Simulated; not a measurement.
## ZrO$_{2}$ (P2_1/c)

Method: DFT r2SCAN, scalar-relativistic, plane waves, PAW.

Cutoff 500 eV; k points 6×6×6 on the computed 12-atom cell (Γ-centred); Gaussian smearing, width 0.02 eV; no spin polarisation.

The structure is relaxed at this level of theory with its symmetry kept.

```cif
data_structure
_symmetry_space_group_name_H-M 'P 1'
_symmetry_Int_Tables_number 1
_cell_length_a 5.1543
_cell_length_b 5.2256
_cell_length_c 5.3315
_cell_angle_alpha 90.000
_cell_angle_beta 99.410
_cell_angle_gamma 90.000
_cell_volume 141.67
loop_
_atom_site_label
_atom_site_type_symbol
_atom_site_fract_x
_atom_site_fract_y
_atom_site_fract_z
_atom_site_occupancy
Zr1 Zr 0.27612 0.04213 0.20973 1
Zr2 Zr 0.72388 0.54213 0.29027 1
Zr3 Zr 0.72388 0.95787 0.79027 1
Zr4 Zr 0.27612 0.45787 0.70973 1
O1 O 0.44968 0.75726 0.47779 1
O2 O 0.55032 0.25726 0.02221 1
O3 O 0.55032 0.24274 0.52221 1
O4 O 0.44968 0.74274 0.97779 1
O5 O 0.06878 0.33274 0.34476 1
O6 O 0.93122 0.83274 0.15524 1
O7 O 0.93122 0.66726 0.65524 1
O8 O 0.06878 0.16726 0.84476 1
```

* Space group: P2_1/c (No. 14)
* Volume per atom: 11.81 Å³
* Formation energy from the elements' standard states (uncorrected): -3.746 eV/atom
* Generalised Kohn–Sham band gap: 4.16 eV, indirect from Γ to Y2
* Löwdin character of the top 1 eV of the valence band: O 2p 93 %
* Löwdin character of the lowest 1 eV of the conduction band: Zr 4d 86 %, O 2p 10 %
* Electron masses at the edge by Cartesian direction of the standard setting (m_e; degenerate bands sorted by energy; no spin-orbit coupling): x: 1.2; y: 1.1; z: 6.8
* Hole masses at the edge by Cartesian direction of the standard setting (m_e; degenerate bands sorted by energy; no spin-orbit coupling): x: 12; y: 2.3; z: 1.7

Cost: 3 runs of about 12 core-minutes in all, on Arm Neoverse V2 (shared hosts).